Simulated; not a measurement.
**Na2Au (I4/mcm): a single-point run**

Wanted: a converged single-point run for Na2Au (I4/mcm), and a check of what comes out. The structure is shown as the input types it.

Program: an electronic-structure code. Level of theory: DFT r2SCAN, scalar-relativistic, plane waves, PAW. These are calculated values, not measurements.

1 further run of the same task is left out (it didn't finish). Runs told in other sessions of the task aren't counted.

**1. The structure to begin with**

Symmetry: I4/mcm, No. 140, tetragonal system. Conventional cell: a = 7.353 Å, b = 7.353 Å, c = 5.550 Å, α = 90.00°, β = 90.00°, γ = 90.00°. Na (site symmetry m2m) is surrounded by 4 Au at 3.05 Å and 2 Na at 3.19 Å. Around Au (site symmetry 422) lie 2 Au at 2.78 Å and 8 Na at 3.05 Å.

Structure file:

```cif
data_structure
_symmetry_space_group_name_H-M 'I4/mcm'
_symmetry_Int_Tables_number 140
_cell_length_a 7.3526
_cell_length_b 7.3526
_cell_length_c 5.5505
_cell_angle_alpha 90.000
_cell_angle_beta 90.000
_cell_angle_gamma 90.000
_cell_volume 300.06
loop_
_atom_site_label
_atom_site_type_symbol
_atom_site_symmetry_multiplicity
_atom_site_Wyckoff_symbol
_atom_site_fract_x
_atom_site_fract_y
_atom_site_fract_z
_atom_site_occupancy
Na1 Na 8 h 0.17468 0.67468 0.00000 1
Au1 Au 4 a 0.00000 0.00000 0.25000 1
```

**2. Input and run**

File input.yaml:

```yaml
crystal:
  lattice:
    - [-3.6763061801, 3.6763061801, 2.775235428]
    - [3.6763061801, -3.6763061801, 2.775235428]
    - [3.6763061801, 3.6763061801, -2.775235428]
  atoms:
    - { symbol: Na, position: [0.1746768248, 0.6746768248, 0.8493536496] }
    - { symbol: Na, position: [0.6746768248, 0.8253231752, 0.5] }
    - { symbol: Na, position: [0.8253231752, 0.3253231752, 0.1506463504] }
    - { symbol: Na, position: [0.3253231752, 0.1746768248, 0.5] }
    - { symbol: Au, position: [0.75, 0.75, 0.0] }
    - { symbol: Au, position: [0.25, 0.25, 0.0] }
basis:
  ecutwfc: 500
  ecutrho_ratio: 4
kpoints:
  mp_grid: { grid: [6, 6, 6] }
hamiltonian:
  xc: r2scan
scf:
  occupations: { method: methfessel_paxton, width: 5.0 }
  max_iter: 100
output:
  forces: true
  stress: true
```

Command:

```
$ dft run input.yaml --threads 4 --pin off --max-ram 7168MiB --backend cpu --events-out ev --progress --plain --runs-dir out
```

What happens when this is run?

The run converged and reported no error. Convergence says nothing about whether the input makes sense.

Look at the input: scf.occupations.method is methfessel_paxton; scf.occupations.width is 5.0. A smearing this wide moves electrons out of filled levels into empty ones.

The test: set scf.occupations.method to gaussian and scf.occupations.width to 0.05.

Of two timed runs behind this (inputs of 6 atoms), the shorter needed 12 s of wall time and the longer 46 s, on 4 threads of Arm Neoverse V2. Of these: r2SCAN single point, 46 s. The hosts were shared, and the program was a development build.
